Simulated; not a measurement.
## PdSb: how the axes shrink under pressure

PdSb, P6_3/mmc, a = 4.110 Å, c = 5.638 Å. The structure is a COD entry; whether it is the stable form wasn't checked. The program: r2SCAN, PAW, 500 eV, Γ-centred 12×12×8 mesh on 4 atoms, Gaussian smearing 0.10 eV; no spin polarisation. Cell and atoms are relaxed at each pressure, and no other structure is tried, so the rows at high pressure may lie past a change of phase. y = 100 ln(c/c0) with c0 = 5.6375 Å, so nearly a change in per cent. The pressures are the targets, met within 0.01 GPa.

| P (GPa) | y | 100 ln(a/a0) |
| --- | --- | --- |
| -2.0 | ? | ? |
| 0.0 | 0.00 | 0.00 |
| 2.0 | -0.58 | -0.54 |
| 5.0 | -1.36 | -1.28 |
| 10.0 | -2.47 | -2.38 |
| 20.0 | -4.21 | -4.18 |
| 40.0 | -6.75 | -6.89 |

Problem. Fit y = c1 P + c2 P² to the other rows, give the linear compressibility along c, and predict the missing y.

Solution. Least squares on the rows shown. y = −0.2637 P + 0.002388 P². The linear compressibility along c is −c1/100 = 2.64 per TPa, against 2.53 along a from the same fit to the last column (its missing entry is 0.59): the crystal is about as stiff along both at low pressure. The runs next to zero pressure give 3.06 and 2.83, so a parabola over the whole range misstates the start. With a term in P³ added, the coefficient of P becomes -0.2965, 12 % more, which shows how far this figure hangs on the form. At P = -2.0 the fit asked for gives 0.54. The run gave 0.65, so the fit is 0.11 too low, within twice the rms miss on the fitted rows (0.08).

Timing: 7 of the runs behind this (inputs of 4 atoms) took 2.1 to 3.8 min of wall time each (median 2.9 min), on one thread of Arm Neoverse V1. For example: r2SCAN cell relaxation, 3.8 min. Launch command: `dft run input.yaml --threads 1 --pin off --max-ram 2560MiB --backend cpu --events-out ev --progress --plain --runs-dir out`. The hosts were shared with other jobs. The program was a development build.
